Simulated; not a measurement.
# LuPt3: response to strain

Aim: deform LuPt3 (zz strain of -1 %) and compute stress, forces and field gradients with LAPW, PAW and all-electron datasets made for the crystal.

Method: DFT LDA, scalar-relativistic.

## (1) The system as given

The structure is cubic, space group Pm-3m (No. 221). The conventional cell has a = 4.027 Å, b = 4.027 Å, c = 4.027 Å, α = 90.00°, β = 90.00°, γ = 90.00°. Around Lu (site symmetry m-3m) lie 12 Pt at 2.85 Å. Pt (site symmetry 4/mmm) has 4 Lu at 2.85 Å and 8 Pt at 2.85 Å in its first shell of neighbours.

Coordinates:

```
Lu Pt
1.0
     4.02700    0.00000    0.00000
     0.00000    4.02700    0.00000
     0.00000    0.00000    4.02700
Lu Pt
1 3
Cartesian
  0.0000 0.0000 0.0000
  0.0000 2.0135 2.0135
  2.0135 0.0000 2.0135
  2.0135 2.0135 0.0000
```

Atoms are numbered in the order of the input: Lu1, Pt2, Pt3, Pt4.

## (2) The deformed structure

Space group Pm-3m before, P4/mmm after.

## (3) Full-potential LAPW

input.yaml reads:

```yaml
crystal:
  lattice:
    - [4.027, 0.0, 0.0]
    - [0.0, 4.027, 0.0]
    - [0.0, 0.0, 3.98673]
  atoms:
    - { symbol: Lu, position: [0.0, 0.0, 0.0] }
    - { symbol: Pt, position: [0.0, 0.5, 0.5] }
    - { symbol: Pt, position: [0.5, 0.0, 0.5] }
    - { symbol: Pt, position: [0.5, 0.5, 0.0] }
kpoints:
  mp_grid: { grid: [8, 8, 8] }
  band_path:
    path:
      - [0.0, 0.0, 0.0]
      - [0.0, 0.5, 0.0]
      - [0.5, 0.5, 0.0]
      - [0.0, 0.0, 0.0]
      - [0.0, 0.0, 0.5]
      - [0.0, 0.5, 0.5]
      - [0.5, 0.5, 0.5]
      - [0.0, 0.0, 0.5]
      - [0.0, 0.5, 0.0]
    npoints: 5
scf:
  occupations: { method: fermi_dirac, width: 0.03 }
hamiltonian:
  xc: lda
  pseudopotentials: { kind: all_electron, lapw: { basis_error: 0.001 } }
output:
  forces: true
  stress: true
  eigenvalues: true
```

Started as:

```sh
dft run input.yaml --threads 1 --pin off --max-ram 4096MiB --backend cpu --events-out ev --progress --plain --runs-dir out
```

What it wrote, shortened:

```text
LAPW: plane waves up to 8.410 Å⁻¹, error target 1.0e-3 eV per atom; small_component_spin mean_spin; Lu in spheres of 1.445 Å, 41 of its electrons in bands, Dirac shells []; Pt in spheres of 1.388 Å, 42 of its electrons in bands, Dirac shells []
[...]
Pseudopotentials: kind: all_electron
Pseudopotential: Lu, LAPW, valence charge 41, Koelling and Harmon's equation, gaussian nucleus
Pseudopotential: Pt, LAPW, valence charge 42, Koelling and Harmon's equation, gaussian nucleus
Functional definition: SPW92
[...]
Crystal: 4 atoms, lattice volume = 64.652 Å³
Basis set: ecut = 269.4449913932441 eV, 627 PW (Γ), exchange–correlation at level 2
Bands: 101, of which v1, the nominal top of the filled ones, is band 84 counted from 1 (83 counted from 0)
Symmetry: 16 space group operations
Space group: P4/mmm (ITA 123), of the structure as read, at distance tolerance 4.0e-5 Å
k-points: 75 of 512
[...]
SCF iter   1: F=—  HF=-1898048.745298 eV  |F-HF|=—  |Δ(HF+E_count)|=         —  Δρ=4.48e-2  dr2=1.94e0  ethr=1.16e-3  ⟨swp⟩=2.0  Hψ=45689  notcnv=0
[...]
the basis was enlarged: its passes take 1.3 MiB over the memory plan, 1 of 1 planned eigensolver slots
[...]
SCF iter  13: F=-1898046.524326 eV  HF=-1898046.524326 eV  |F-HF|=8.87e-8  |Δ(HF+E_count)|=   1.70e-8  Δρ=7.01e-6  dr2=8.76e-8  ethr=1.63e-10  ⟨swp⟩=2.0  Hψ=22180  notcnv=0
[...]
NSCF: frozen V_eff on 41 k-points
SCF converged after 13 iterations
Free energy (F): -1898046.524326 eV
[...]
E sigma→0 (E₀):  -1898046.518057 eV
Entropy (-TS):   -0.012539 eV (-3.135 meV/atom)
Fermi energy:    26.412503 eV
[...]
--- Forces (eV/Å), atoms counted from 1 ---
  atom   1  Lu     0.00000000     0.00000000     0.00000000
  atom   2  Pt     0.00000000     0.00000000     0.00000000
  atom   3  Pt     0.00000000     0.00000000     0.00000000
  atom   4  Pt    -0.00000000    -0.00000000     0.00000000
[...]
--- Stress (GPa, compression-positive) ---
       -3.738857       0.000000       0.000000
        0.000000      -3.738857       0.000000
        0.000000       0.000000      -2.631450
  P = ⅓ Tr σ = -3.3697 GPa (-33.697 kbar)
--- Band table (eV; the first three rows and the last of 75) ---
[...]
```

Run time: 4.4 min. Hardware: 1 thread of Arm Neoverse V2, shared host; peak memory 1.3 GiB.

Read from it: pressure -3.37 GPa; no gap.

## (4) Frozen-core PAW

input.yaml reads:

```yaml
crystal:
  lattice:
    - [4.027, 0.0, 0.0]
    - [0.0, 4.027, 0.0]
    - [0.0, 0.0, 3.98673]
  atoms:
    - { symbol: Lu, position: [0.0, 0.0, 0.0] }
    - { symbol: Pt, position: [0.0, 0.5, 0.5] }
    - { symbol: Pt, position: [0.5, 0.0, 0.5] }
    - { symbol: Pt, position: [0.5, 0.5, 0.0] }
kpoints:
  mp_grid: { grid: [8, 8, 8] }
scf:
  occupations: { method: fermi_dirac, width: 0.03 }
hamiltonian:
  xc: lda
  pseudopotentials: { kind: paw }
output:
  forces: true
  stress: true
  eigenvalues: true
  efg: { contact_densities: true }
```

Started as:

```sh
dft run input.yaml --threads 1 --pin off --max-ram 4096MiB --backend cpu --events-out ev --progress --plain --runs-dir out
```

What it wrote, shortened:

```text
Lu, Pt: output.efg is read without spin–orbit coupling, which moves field gradients at and beside such atoms by some per cent and up to a factor of two; PAW files take it under magnetization.noncollinear and magnetization.spin_orbit
[...]
Pseudopotentials: kind: paw
Pseudopotential: Lu, paw, valence charge 25, recommended cutoff 420 eV (normal)
Pseudopotential: Pt, paw, valence charge 18, recommended cutoff 420 eV (normal)
[... 1 set-up line as earlier in the session ...]
[...]
Crystal: 4 atoms, lattice volume = 64.652 Å³
Basis set: ecut = 420 eV, 1269 PW (Γ)
Bands: 48, of which v1, the nominal top of the filled ones, is band 40 counted from 1 (39 counted from 0)
[... 2 set-up lines as earlier in the session ...]
k-points: 75 of 512
[...]
--- Stress (GPa, compression-positive) ---
       -3.747166       0.000000       0.000000
        0.000000      -3.747166       0.000000
        0.000000       0.000000      -2.646842
  P = ⅓ Tr σ = -3.3804 GPa (-33.804 kbar)
--- PAW observables at the nuclei: V_zz in 10²¹ V/m², potentials from the cell's mean, atoms counted from 1 ---
  atom   1  Lu V_zz =    +0.205286   η = 0.0000   by run symmetry: allowed
            electrostatic potential = -13882.522438 V   contact ρ = 6938662.797471 e/Å³
  atom   2  Pt V_zz =    -6.185166   η = 0.0106   by run symmetry: allowed
            electrostatic potential = -16127.461826 V   contact ρ = 12038633.063988 e/Å³
  atom   3  Pt V_zz =    -6.185166   η = 0.0106   by run symmetry: allowed
            electrostatic potential = -16127.461826 V   contact ρ = 12038633.063988 e/Å³
  atom   4  Pt V_zz =    -5.177056   η = 0.0000   by run symmetry: allowed
            electrostatic potential = -16127.461941 V   contact ρ = 12038631.392686 e/Å³
--- Band table (eV; the first three rows and the last of 75) ---
[...]
```

It took 17 s on 1 thread of Arm Neoverse V2, shared host; peak memory 0.51 GiB.

This run gives: pressure -3.38 GPa; no gap; Vzz Lu1 0.21 (η = 0.00), Pt2 -6.19 (η = 0.01), Pt4 -5.18 (η = 0.00) (10²¹ V/m²).

## (5) All-electron PAW on datasets made for the crystal

Edit input.yaml of step 4 so:

```diff
@@ -16,3 +16,3 @@
   xc: lda
-  pseudopotentials: { kind: paw }
+  pseudopotentials: { kind: all_electron, datasets: crystal }
 output:
```

Started as:

```sh
dft run input.yaml --threads 1 --pin off --max-ram 4096MiB --backend cpu --events-out ev --progress --plain --runs-dir out
```

What it wrote, shortened:

```text
[...]
Lu, Pt: output.efg is read without spin–orbit coupling, which moves field gradients at and beside such atoms by some per cent and up to a factor of two; PAW files take it under magnetization.noncollinear and magnetization.spin_orbit
[...]
[... 1 set-up line as earlier in the session ...]
Pseudopotential: Lu, paw, valence charge 25, recommended cutoff 340 eV (normal), Koelling and Harmon's equation, gaussian nucleus
Pseudopotential: Pt, paw, valence charge 18, recommended cutoff 340 eV (normal), Koelling and Harmon's equation, gaussian nucleus
[... 1 set-up line as earlier in the session ...]
[...]
Crystal: 4 atoms, lattice volume = 64.652 Å³
Basis set: ecut = 340 eV, 923 PW (Γ)
Bands: 48, of which v1, the nominal top of the filled ones, is band 40 counted from 1 (39 counted from 0)
[... 2 set-up lines as earlier in the session ...]
[...]
--- Stress (GPa, compression-positive) ---
       -3.737459       0.000000       0.000000
        0.000000      -3.737459       0.000000
        0.000000       0.000000      -2.629483
  P = ⅓ Tr σ = -3.3681 GPa (-33.681 kbar)
--- PAW observables at the nuclei: V_zz in 10²¹ V/m², potentials from the cell's mean, atoms counted from 1 ---
  atom   1  Lu V_zz =    +0.188571   η = 0.0000   by run symmetry: allowed
            electrostatic potential = -13876.696239 V   contact ρ = 6935413.322526 e/Å³
  atom   2  Pt V_zz =    -6.186961   η = 0.0162   by run symmetry: allowed
            electrostatic potential = -16121.034487 V   contact ρ = 12031272.274295 e/Å³
  atom   3  Pt V_zz =    -6.186961   η = 0.0162   by run symmetry: allowed
            electrostatic potential = -16121.034487 V   contact ρ = 12031272.274292 e/Å³
  atom   4  Pt V_zz =    -5.176646   η = -0.0000   by run symmetry: allowed
            electrostatic potential = -16121.037480 V   contact ρ = 12031270.644280 e/Å³
--- Band table (eV; the first three rows and the last of 75) ---
[...]
```

It took 60 s on 1 thread of Arm Neoverse V2, shared host; peak memory 1.1 GiB.

Read from it: pressure -3.37 GPa; no gap; Vzz Lu1 0.19 (η = 0.00), Pt2 -6.19 (η = 0.02), Pt4 -5.18 (η = 0.00) (10²¹ V/m²).

## (6) Stress and forces compared

Stress (GPa, compression positive):

```
          method     xx     yy     zz    yz    xz    xy
            LAPW  -3.74  -3.74  -2.63  0.00  0.00  0.00
             PAW  -3.75  -3.75  -2.65  0.00  0.00  0.00
crystal datasets  -3.74  -3.74  -2.63  0.00  0.00  0.00
```

```
          method  pressure (GPa)  Vzz Lu1 (10²¹ V/m²)  Vzz Pt2 (10²¹ V/m²)  Vzz Pt4 (10²¹ V/m²)  SCF cycles, by the record's count
            LAPW           -3.37                    –                    –                    –                                 13
             PAW           -3.38                 0.21                -6.19                -5.18                                  8
crystal datasets           -3.37                 0.19                -6.19                -5.18                                 13
```

## (7) What came out

| quantity | value |
| --- | --- |
| pressure | LAPW -3.37, PAW -3.38, crystal datasets -3.37 GPa |
| largest shear or deviatoric stress (LAPW) | 0.74 GPa |

**Reading.** The largest part of the stress beyond the pressure is 0.74 GPa in size, in the zz component; the atoms are carried along and not relaxed. No run of the undeformed cell stands beside it, so pressure and stress hold what the given cell had before the change, as far as its symmetry allows. PAW: stress within 0.02 GPa of LAPW. Crystal datasets: stress within 0.01 GPa of LAPW. Spin-orbit coupling is left out, though the cell holds Pt; in elements this heavy it can shift bands and gaps by tenths of an eV.
